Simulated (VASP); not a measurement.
# HgS (F-43m) in VASP: further runs

One crystal, HgS, is run at these levels: BLYP+D3(BJ), BLYP+D4; tasks: relaxation of cell and atoms.

All numbers are computed with VASP 6.6.1; they aren't measurements. Logs are shortened: lines on timing, memory, paths and dates and some standing lists are left out, and cuts for length are marked.

### Step 1. Starting point

It takes space group F-43m (No. 216, cubic). Conventional cell: a = 5.852 Å, b = 5.852 Å, c = 5.852 Å, α = 90.00°, β = 90.00°, γ = 90.00°. Hg (site symmetry -43m) has 4 S at 2.53 Å as nearest neighbours. S (site symmetry -43m) has 4 Hg at 2.53 Å as nearest neighbours.

Measurements of this composition are mostly on another form, of space group No. 152.

### Step 2. Relaxation of cell and atoms, BLYP+D3(BJ)

Input file INCAR:

```
SYSTEM = HgS
AGGAC = 1.0
AGGAX = 1.0
ALDAC = 0.0
ALDAX = 1.0
ALGO = Normal
EDIFF = 1E-6
EDIFFG = -0.02
ENCUT = 600
GGA = B5
IBRION = 2
ISIF = 3
ISMEAR = -1
IVDW = 12
LASPH = .TRUE.
LCHARG = .FALSE.
LREAL = .FALSE.
LWAVE = .FALSE.
NELM = 60
NSW = 60
PREC = Accurate
SIGMA = 0.05
VDW_A1 = 0.4298
VDW_A2 = 4.2359
VDW_S6 = 1.0
VDW_S8 = 2.6996
```

Input file KPOINTS:

```
k-points
0
G
  8 8 8
  0 0 0
```

Input file POSCAR:

```
HgS
1.0
    0.0000000000      2.9258500000      2.9258500000
    2.9258500000      0.0000000000      2.9258500000
    2.9258500000      2.9258500000      0.0000000000
Hg S
1 1
Direct
    0.0000000000      0.0000000000      0.0000000000
    0.7500000000      0.7500000000      0.7500000000
```

Potentials or basis: VASP PAW PBE potentials, release 64 (Hg, S).

Run with:

```bash
cat potpaw_PBE.64/Hg/POTCAR potpaw_PBE.64/S/POTCAR > POTCAR
mpirun -np 1 vasp_std > vasp.out
```

OUTCAR:

```text
SYSTEM = HgS
   EDIFF = 1E-6
   EDIFFG = -0.02
   ENCUT = 600
   GGA = B5
   IBRION = 2
   ISIF = 3
   ISMEAR = -1
   IVDW = 12
   LASPH = .TRUE.
   LREAL = .FALSE.
   NELM = 60
   NSW = 60
   PREC = Accurate
 IVDW          = 12

 ion  position               nearest neighbor table
   1  0.000  0.000  0.000-   2 2.53   2 2.53   2 2.53   2 2.53
   2  0.750  0.750  0.750-   1 2.53   1 2.53   1 2.53   1 2.53

  LATTYP: Found a face centered cubic cell.
 ALAT       =     5.8517000000

  Lattice vectors:

 A1 = (   0.0000000000,   2.9258500000,   2.9258500000)
 A2 = (   2.9258500000,   0.0000000000,   2.9258500000)
 A3 = (   2.9258500000,   2.9258500000,   0.0000000000)

Analysis of symmetry for initial positions (statically):
=====================================================================
 Subroutine PRICEL returns:
 Original cell was already a primitive cell.

 Routine SETGRP: Setting up the symmetry group for a
 face centered cubic supercell.

 Subroutine GETGRP returns: Found 24 space group operations
 (whereof 24 operations were pure point group operations)
 out of a pool of 48 trial point group operations.

The static configuration has the point symmetry T_d .

Analysis of symmetry for dynamics (positions and initial velocities):
=====================================================================
 Subroutine PRICEL returns:
 Original cell was already a primitive cell.

 Routine SETGRP: Setting up the symmetry group for a
 face centered cubic supercell.

 Subroutine GETGRP returns: Found 24 space group operations
 (whereof 24 operations were pure point group operations)
 out of a pool of 48 trial point group operations.

The dynamic configuration has the point symmetry T_d .

 Subroutine INISYM returns: Found 24 space group operations
 (whereof 24 operations are pure point group operations),
 and found     1 'primitive' translations

----------------------------------------------------------------------------------------

                                     Primitive cell

  volume of cell :      50.0941

  direct lattice vectors                    reciprocal lattice vectors
     0.000000000  2.925850000  2.925850000    -0.170890510  0.170890510  0.170890510
     2.925850000  0.000000000  2.925850000     0.170890510 -0.170890510  0.170890510
     2.925850000  2.925850000  0.000000000     0.170890510  0.170890510 -0.170890510

  length of vectors
     4.137776751  4.137776751  4.137776751     0.295991047  0.295991047  0.295991047

  position of ions in fractional coordinates (direct lattice)
     0.000000000  0.000000000  0.000000000
     0.750000000  0.750000000  0.750000000

  ion indices of the primitive-cell ions
   primitive index   ion index
                 1           1
                 2           2

----------------------------------------------------------------------------------------
[... 74 lines left out ...]
   IBRION =      2    ionic relax: 0-MD 1-quasi-New 2-CG
   NFREE  =      1    steps in history (QN), initial steepest desc. (CG)
   ISIF   =      3    stress and relaxation
   ISYM   =      2    0-nonsym 1-usesym 2-fastsym
   POTIM  = 0.5000    time-step for ionic-motion
   TEBEG  =    0.0;   TEEND  =   0.0 temperature during run
   PSTRESS=    0.0 pullay stress
   NELECT =      18.0000    total number of electrons
   NUPDOWN=      -1.0000    fix difference up-down
   EMIN   =  10.00;   EMAX   =-10.00  energy-range for DOS
   EFERMI =   0.00;   METHOD = LEGACY
   ISMEAR =    -1;   SIGMA  =   0.05  broadening in eV -4-tet -1-fermi 0-gaus
   EFERMI_NEDOS =   21; number of points for ismear=-14 and -15
   IALGO  =     38    algorithm
   IMIX   =      4    mixing-type and parameters
     AMIX     =   0.40;   BMIX     =  1.00
     AMIX_MAG =   1.60;   BMIX_MAG =  1.00
  volume/ion in A,a.u.               =      25.05       169.03
  Fermi-wavevector in a.u.,A,eV,Ry     =   1.163868  2.199391 18.430288  1.354588
  Thomas-Fermi vector in A             =   2.300412
   LORBIT       =      0    0 simple, 1 ext, 2 COOP (PROOUT), +10 PAW based schemes
   GGA     = B5    functional components
   LHFCALC =     F    Hartree Fock is set to
   AEXX    =    0.0000 exact exchange contribution
   IVDW    =    12    specifies the selected vdW correction
   LEPSILON=     F    determine dielectric tensor
   LRPA    =     F    only Hartree local field effects (RPA)
 conjugate gradient relaxation of ions
 non-spin polarized calculation
  energy-cutoff  :      600.00
  volume of cell :       50.09
 maximum number of plane-waves:      1700
 NGX is ok and might be reduce to    36
   NGX = 17   NGY = 17   NGZ = 17

--------------------------------------- Ionic step        1  -------------------------------------------

 number of electron      18.0000000 magnetization

 Free energy of the ion-electron system (eV)
  ---------------------------------------------------
  ext. energy  EPLUGINS =         0.00000000
  ---------------------------------------------------
  free energy    TOTEN  =        -3.45644217 eV

  energy without entropy =       -3.45582114  energy(sigma->0) =       -3.45613166

------------------------ aborting loop because EDIFF is reached ----------------------------------------

 Edisp (eV)   -1.41720

 E8    (eV) :    -1.0156
[... 71 lines left out ...]
--------------------------------------- Ionic step        3  -------------------------------------------

 number of electron      18.0000000 magnetization

 Free energy of the ion-electron system (eV)
  ---------------------------------------------------
  ext. energy  EPLUGINS =         0.00000000
  ---------------------------------------------------
  free energy    TOTEN  =        -3.58605170 eV

  energy without entropy =       -3.58538355  energy(sigma->0) =       -3.58571762

 E-fermi :   1.9946     XC(G=0):  -8.5500

 val. band max:        1.9299189626   @ k =   0.0000   0.0000   0.0000
 cond. band min:       2.6510243876   @ k =   0.1250   0.0000   0.0000
 fundamental gap:      0.7211054250
 Fermi energy:         1.9945523401

 k-point     1 :       0.0000    0.0000    0.0000
  band No.  band energies     occupation
      1     -10.9022      2.00000
      2      -4.8153      2.00000
      3      -4.8153      2.00000
      4      -4.8153      2.00000
      5      -4.0312      2.00000
      6      -4.0312      2.00000
      7       1.3552      1.99999
      8       1.9299      1.56920
      9       1.9299      1.56920
     10       1.9299      1.56920
     11       8.0649      0.00000
     12       8.0649      0.00000
     13       8.0649      0.00000
[... 354 lines left out ...]
  band No.  band energies     occupation
      1     -10.3571      2.00000
      2      -4.5801      2.00000
      3      -4.5159      2.00000
      4      -4.0850      2.00000
      5      -4.0025      2.00000
      6      -3.6077      2.00000
      7      -2.8832      2.00000
      8      -0.1277      2.00000
      9       0.6134      2.00000
     10       4.7531      0.00000
     11       7.7025      0.00000
     12       8.5458      0.00000
     13       9.9359      0.00000

 [... further k-points ...]

------------------------ aborting loop because EDIFF is reached ----------------------------------------

 Edisp (eV)   -1.32193

 E8    (eV) :    -0.9462
[... 25 lines left out ...]
  FREE ENERGIE OF THE ION-ELECTRON SYSTEM (eV)
  ---------------------------------------------------
  free  energy   TOTEN  =        -4.9079848499 eV

  energy  without entropy=       -4.9073166954  energy(sigma->0) =       -4.90765077

 reached required accuracy - stopping structural energy minimisation
```

OSZICAR:

```text
N       E                     dE             d eps       ncg     rms          rms(c)
DAV:   1     0.127312687233E+03    0.12731E+03   -0.97293E+03   778   0.141E+03
DAV:   2     0.169771719535E+01   -0.12561E+03   -0.11836E+03   839   0.306E+02
DAV:   3    -0.400222576775E+01   -0.56999E+01   -0.56406E+01   934   0.659E+01
[... 24 lines left out ...]
DAV:   3    -0.358662445121E+01    0.81747E-02   -0.29569E-02   789   0.188E+00    0.693E-01
DAV:   4    -0.358613994281E+01    0.48451E-03   -0.17037E-03   794   0.532E-01    0.101E-01
DAV:   5    -0.358604774664E+01    0.92196E-04   -0.50168E-04   889   0.356E-01    0.671E-02
DAV:   6    -0.358605126413E+01   -0.35175E-05   -0.54344E-05   834   0.973E-02    0.221E-02
DAV:   7    -0.358605170175E+01   -0.43762E-06   -0.69091E-07   517   0.123E-02
   3 F= -.49079848E+01 E0= -.49076508E+01  d E =-.343401E-01
```

Wall time 2.7 min (1 thread of AMD EPYC 7R43 (Zen 3), shared host); peak memory 0.17 GiB.

Results:

```
Free energy                            : -4.9080 eV
Relaxed volume                         : 26.60 Å³/atom
Relaxed cell                           : a = 4.222 Å, b = 4.222 Å, c = 4.222 Å, α = 60.00°, β = 60.00°, γ = 60.00°
Space group after relaxing (to 0.05 Å) : F-43m (No. 216)
Energy gained by relaxing              : 17.2 meV/atom
Ionic steps                            : 3
Pressure after relaxing                : 0.0 GPa
Band gap on the k mesh                 : none (metal or under the smearing width)
Dispersion energy per atom             : -0.661 eV
```

Step by step:
| step | energy change (eV) | largest force (eV/Å) | pressure (GPa) | volume (Å³) |
| --- | --- | --- | --- | --- |
| 1 | 0.0000 | 0.0000 | 3.76 | 50.09 |
| 2 | -0.0295 | 0.0000 | -1.20 | 54.48 |
| 3 | -0.0343 | 0.0000 | 0.03 | 53.20 |

Final structure:
```
Hg S
1.0
     0.00000    2.98507    2.98507
     2.98507    0.00000    2.98507
     2.98507    2.98507    0.00000
Hg S
1 1
Direct
  0.00000 0.00000 0.00000
  0.75000 0.75000 0.75000
```

Caveat: the PAW data sets were made with another functional, which shifts forces and pressure a little; pairwise dispersion overbinds metals, which lowers pressure and volume. Zero-point motion and thermal expansion aren't in these numbers.

(Part 1 of 2 ends here.)
